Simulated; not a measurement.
Fe2O3:

```xyz
10
Lattice="4.3616 -2.5178 0.0000 4.3616 2.5178 0.0000 -2.9063 0.0000 4.5839" Properties=species:S:1:pos:R:3 pbc="T T T"
Fe    5.0886   -1.2589    0.3017
Fe    2.1814   -1.2589    1.9903
Fe    0.7283    1.2589    4.2822
Fe    3.6354    1.2589    2.5936
O     5.2378    0.4733    3.4471
O    -0.8742    0.4733    3.4287
O     0.5790   -0.4733    1.1368
O     6.6910   -0.4733    1.1551
O     2.1818    0.2971    3.4379
O     3.6350   -0.2971    1.1460
```

* Program: an electronic-structure code
* Task: relaxation of cell and atoms
* Functional: PBEsol
* Dispersion: D3(BJ)-ATM
* Potentials or basis: built-in PAW
* Cutoff: 420 eV (not typed: the program's choice for these potentials)
* k mesh: 7 × 7 × 6
* Occupations: fermi-dirac, width 0.05 eV
* Spin: collinear spin, ferromagnetic start
* Starting moments: [3.0, 3.0, 3.0, 3.0, 0.0, 0.0, 0.0, 0.0, 0.0, 0.0] μB

At the start: volume 10.07 Å³/atom.

Problem. Where does the relaxation end?

Solution. It ends after 15 steps and the volume is 8.33 Å³/atom (-17.3 %); space group C2/c (No. 15, to 0.05 Å); moment 4.00 μB per cell.

Step by step:
```csv
step,energy change (eV),largest force (eV/Å),volume (Å³)
1,0.0000,0.9583,100.67
2,-0.6325,0.9743,96.69
3,-1.2589,0.7546,92.77
4,-2.1201,0.3694,81.92
5,-2.1937,0.0644,83.65
6,-2.1955,0.0176,83.52
7,-2.1957,0.0065,83.51
8,-2.1956,0.0042,83.52
9,-2.1536,0.0051,83.52
10,-2.1548,0.0230,83.39
11,-2.1559,0.0073,83.28
12,-2.1559,0.0005,83.30
13,-2.1546,0.0008,83.30
14,-2.1546,0.0039,83.29
15,-2.1546,0.0039,83.29
```

Final structure:
```
Fe O
1.0
     4.07982   -2.32776   -0.01405
     4.07982    2.32776   -0.01405
    -2.73331    0.00000    4.39451
Fe O
4 6
Direct
  0.84359 0.34358 0.03587
  0.65642 0.15641 0.46413
  0.15641 0.65642 0.96413
  0.34358 0.84359 0.53587
  0.74875 0.93498 0.74583
  0.06502 0.25125 0.75417
  0.25125 0.06502 0.25417
  0.93498 0.74875 0.24583
  0.43425 0.56575 0.75000
  0.56575 0.43425 0.25000
```

Caveat: the volume moved by over 15 %; the plane-wave basis is chosen anew once the cell has moved, so the energies of steps on either side of that aren't comparable; the pressure holds a Pulay correction of +1.1 GPa for the finite cutoff; only a ferromagnetic start was run, and an antiferromagnetic order may lie lower in energy; pairwise dispersion overbinds metals, which lowers pressure and volume; the PAW data sets come from PBE, with cores solved anew for the run's functional, which leaves a small shift of forces and pressure.

The run behind this (10 atoms in its input) took 6.6 min of wall time on 4 threads of Arm Neoverse V2, with a peak memory of 1.1 GiB. Launch command: `dft run input.yaml --threads 4 --pin off --max-ram 11264MiB --backend cpu --events-out ev --progress --plain --runs-dir out`. The host was shared, and the program was a development build.
